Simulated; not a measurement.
## Au: a faulty run and its cure

The input below was meant for crystalline Au, with PBE, plane waves and PAW.

```yaml
crystal:
  lattice:
    - [1.411309965, -2.555933025, 0.0]
    - [1.411309965, 2.555933025, 0.0]
    - [0.0, 0.0, 4.89316961]
  atoms:
    - { symbol: Au, position: [0.66532797, 0.33467203, 0.25] }
    - { symbol: Au, position: [0.33467203, 0.66532797, 0.75] }
basis:
  ecutwfc: 420
kpoints:
  mp_grid: { grid: [1, 1, 1] }
hamiltonian:
  xc: pbe
scf:
  occupations: { method: gaussian, width: 0.1 }
output:
  forces: true
  stress: true
  eigenvalues: true
```

Output, shortened (HF is the Harris–Foulkes energy, dr2 the density residual in eV):

```text
Pseudopotential: Au, paw, valence charge 19, recommended cutoff 420 eV (normal)
Crystal: 2 atoms, lattice volume = 35.301 Å³
Basis set: ecut = 420 eV, 693 PW (Γ), exchange–correlation on 40×40×72 points (8 copies of the dense FFT grid, shifted against one another)
Bands: 23, of which v1, the nominal top of the filled ones, is band 19 counted from 1 (18 counted from 0)
Symmetry: 8 space group operations
Space group: Cmcm (ITA 63), of the structure as read, at distance tolerance 3.3e-5 Å
k-points: 1
Initial density: superposition of atomic densities, corrected by the library's trained network
SCF iter   1: HF=-26307.423689 eV  Δρ=8.67e-2  dr2=2.08e0
SCF iter   2: HF=-26306.722375 eV  Δρ=3.69e-2  dr2=2.89e-1
SCF iter   3: HF=-26306.657966 eV  Δρ=5.28e-3  dr2=6.64e-3
SCF iter   4: HF=-26306.658295 eV  Δρ=1.61e-3  dr2=3.93e-4
SCF iter   5: HF=-26306.658559 eV  Δρ=6.55e-4  dr2=1.20e-4
SCF iter   6: HF=-26306.658566 eV  Δρ=1.89e-4  dr2=1.02e-5
SCF iter   7: HF=-26306.658485 eV  Δρ=2.13e-5  dr2=1.28e-7
SCF iter   8: F=-26306.658485 eV  HF=-26306.658485 eV  Δρ=2.84e-6  dr2=2.39e-9
SCF 1 converged in 8 iterations: F = -26306.658485 eV  dr2 = 2.39e-9
SCF converged after 8 iterations
Free energy (F): -26306.658485 eV
E sigma→0 (E₀):  -26306.654191 eV
Entropy (-TS):   -0.008588 eV (-4.294 meV/atom)
Fermi energy:    18.325395 eV
--- Forces (eV/Å), atoms counted from 1 ---
  atom   1  Au    -0.00000000    -0.31577956    -0.00000000
  atom   2  Au     0.00000000     0.31577956     0.00000000
--- Stress (GPa, compression-positive) ---
       11.163399       0.000000       0.000000
        0.000000     -10.182650      -0.000000
        0.000000      -0.000000     -17.220361
  P = ⅓ Tr σ = -5.4132 GPa (-54.132 kbar)
```

**Question.** The run finished without an error. What is wrong all the same?

**Answer.** The fault is one k-point for a metal. One point can't sample a Fermi surface. The cure is a converged mesh.

The change to the input:

```diff
 kpoints:
-  mp_grid: { grid: [1, 1, 1] }
+  mp_grid: { grid: [16, 16, 10] }
```

The mended run converges, with a pressure of 3.16 GPa, a largest force of 0.015 eV/Å, no gap. The faulty run's energy lay 4.01 eV per atom lower.

This form isn't the element's structure at ambient conditions.

Of two timed runs behind this (PBE single point; inputs of 2 atoms), the shorter took 0.3 s of wall time and the longer 11 s, on 2 threads (processor not recorded). The program was a development build.
